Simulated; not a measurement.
**AlPt under changes of volume**

One of the cells (14.774 Å³/atom); the others are scaled copies at fixed shape and fractional positions:

```
Pt Al
1.0
     3.09155    0.00000    0.00000
     0.00000    3.09155    0.00000
     0.00000    0.00000    3.09155
Pt Al
1 1
Cartesian
  1.5458 1.5458 1.5458
  0.0000 0.0000 0.0000
```

Measurements of this composition are mostly on another form, of space group No. 198.

```yaml
Program: an electronic-structure code
Functional: PBE
Potentials_or_basis: built-in PAW
Cutoff: "420 eV (not typed: the program's choice for these potentials)"
k_mesh: 9 × 9 × 9
Occupations: fermi-dirac, width 0.05 eV
Spin: no spin polarisation
```

```tsv
volume (Å³/atom)	energy over the lowest point (meV/atom)	pressure (GPa)
13.888	32.90	12.9
14.183	13.69	8.0
14.478	?	?
14.774	0.00	-0.3
15.069	3.76	-3.7
15.365	13.59	-6.8
15.660	28.81	-9.6
```

Task: What does the run at 14.478 Å³/atom give?

Result: Energy over the lowest point 3.02 meV/atom; pressure 3.6 GPa.

Worked out: A Birch-Murnaghan fit of order 3 (a polynomial in V^(-2/3)) to the other rows has its minimum at 14.75 Å³/atom with B0 = V·E''(V) = 186 GPa and B' = 4.8. It gives 3.04 meV/atom at 14.478 Å³/atom, against the run's 3.02, and -dE/dV = 3.6 GPa, against 3.6.

Energies are extrapolated to zero smearing.

Time and hardware: 7 timed runs behind this (PBE single point; inputs of 2 atoms) took 0.74 to 1.4 s of wall time each (median 0.93 s), on 2 threads of Intel Xeon at 2.7 GHz. Launch command: `dft run input.yaml --threads 2 --pin off --max-ram 5120MiB --backend cpu --events-out ev --progress --plain --runs-dir out`. The hosts were shared, and the program was a development build.
